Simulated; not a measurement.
**NaFeO2 under changes of volume**

One of the cells (10.735 Å³/atom); the others are scaled copies at fixed shape and fractional positions:

```
Fe Na O
1.0
     1.51900    0.87699    5.37240
    -1.51900    0.87699    5.37240
     0.00000   -1.75399    5.37240
Fe Na O
1 1 2
Direct
  0.50000 0.50000 0.50000
  0.00000 0.00000 0.00000
  0.23486 0.23486 0.23486
  0.76514 0.76514 0.76514
```

The cell is a database's computed one.

```yaml
Program: an electronic-structure code
Functional: PBE
Potentials_or_basis: all-electron LAPW, scalar-relativistic
Cutoff: 381 eV (chosen from the basis error)
Basis_error_allowed: 0.001 eV/atom
k_mesh: 10 × 10 × 10
Occupations: fermi-dirac, width 0.05 eV
Spin: collinear spin, ferromagnetic start
Starting_moments: "[3.0, 0.0, 0.0, 0.0] μB"
```

| volume (Å³/atom) | energy over the lowest point (meV/atom) | pressure (GPa) | moment (μB per cell) | largest force (eV/Å) |
| --- | --- | --- | --- | --- |
| 10.314 | ? | ? | ? | ? |
| 10.525 | 7.22 | 5.3 | 4.86 | 0.166 |
| 10.735 | 1.80 | 2.5 | 4.90 | 0.036 |
| 10.946 | 0.00 | -0.1 | 4.93 | 0.088 |
| 11.156 | 1.54 | -2.5 | 4.95 | 0.205 |

Task: What does the run at 10.314 Å³/atom give?

Result: Energy over the lowest point 16.59 meV/atom; pressure 8.3 GPa; moment 4.79 μB per cell; largest force 0.297 eV/Å.

Worked out: A Birch-Murnaghan fit of order 2 (a polynomial in V^(-2/3)) to the other rows has its minimum at 10.95 Å³/atom with B0 = V·E''(V) = 131 GPa at fixed shape and positions, which overstates the stiffness. It gives 16.71 meV/atom at 10.314 Å³/atom, against the run's 16.59, and -dE/dV = 8.8 GPa, against 8.3. A straight line through the other rows of the moment, of slope 0.143 μB per Å³/atom, extrapolates to 4.83 μB, against the run's 4.79.

Energies are extrapolated to zero smearing.

Caveats: a cell with one magnetic atom can't hold antiferromagnetic order, which such compounds often take.

Run times: 5 timed runs behind this (PBE single point; inputs of 4 atoms) took 57 to 67 s of wall time each (median 63 s), on 4 threads of Intel Xeon Platinum 8259CL (Skylake/Cascade Lake). Launch command: `dft run input.yaml --threads 4 --pin off --max-ram 12288MiB --backend cpu --events-out ev --progress --plain --runs-dir out`. The hosts were shared, and the program was a development build.
